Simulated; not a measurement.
Write the native input for the program that does the following.

| Item | Value |
| --- | --- |
| Task | relaxation of cell and atoms |
| Functional | RPBE |
| Potentials or basis | built-in PAW |
| Cutoff | 420 eV (not typed: the program's choice for these potentials) |
| k mesh | 6 × 6 × 9 |
| Occupations | fermi-dirac, width 0.05 eV |
| Spin | collinear spin, ferromagnetic start |
| Starting moments | [2.0, 2.0, 0.0, 0.0, 0.0, 0.0] μB |

The system is VO2.

```
V O
1.0
     4.47875    0.00000    0.00000
     0.00000    4.52951    0.00000
     0.00000    0.00000    3.03751
V O
2 4
Direct
  0.50000 0.50000 0.00000
  0.00000 0.00000 0.50000
  0.79027 0.19167 0.00000
  0.20973 0.80833 0.00000
  0.70973 0.69167 0.50000
  0.29027 0.30833 0.50000
```

The cell is a database's computed one.

One way to write it, as run:

input.yaml

```yaml
crystal:
  lattice:
    - [4.478754, 0.0, 0.0]
    - [0.0, 4.529512, 0.0]
    - [0.0, 0.0, 3.03751]
  atoms:
    - { symbol: V, position: [0.5, 0.5, 0.0], spin: 2.0 }
    - { symbol: V, position: [0.0, 0.0, 0.5], spin: 2.0 }
    - { symbol: O, position: [0.790267, 0.191674, 0.0] }
    - { symbol: O, position: [0.209733, 0.808326, 0.0] }
    - { symbol: O, position: [0.709733, 0.691674, 0.5] }
    - { symbol: O, position: [0.290267, 0.308326, 0.5] }
hamiltonian:
  xc: rpbe
  pseudopotentials: { kind: paw }
magnetization:
  spin_polarized: true
kpoints:
  mp_grid: { grid: [6, 6, 9] }
scf:
  occupations: { method: fermi_dirac, width: 0.05 }
output:
  forces: true
  stress: true
relax:
  f_tol: 0.01
  max_steps: 40
  cell: { stress_tol: 0.05 }
```

Potentials or basis: built-in PAW.

The run is started by

```console
$ dft run input.yaml --threads 2 --pin off --max-ram 5632MiB --backend cpu --events-out ev --progress --plain --runs-dir out
```

It gave:

```json
{"Relaxed volume": "10.19 Å³/atom", "Relaxed cell": "a = 4.623 Å, b = 4.624 Å, c = 2.859 Å, α = 90.00°, β = 90.00°, γ = 90.00°", "Space group after relaxing (to 0.05 Å)": "P4_2/mnm (No. 136)", "Energy gained by relaxing": "39.7 meV/atom", "Ionic steps": "9", "Pressure after relaxing": "0.0 GPa", "Net moment": "2.00 μB per cell", "Absolute moment": "2.55 μB per cell", "Site moments": "V +0.86; O -0.06 μB"}
```

Caveat: the plane-wave basis is chosen anew once the cell has moved, so the energies of steps on either side of that aren't comparable; the pressure holds a Pulay correction of +0.7 GPa for the finite cutoff; the PAW data sets come from PBE, with cores solved anew for the run's functional, which leaves a small shift of forces and pressure.

Wall time 44 s on 2 threads of Intel(R) Xeon(R) 6975P-C (Granite Rapids), on a shared host, peak memory 0.55 GiB.
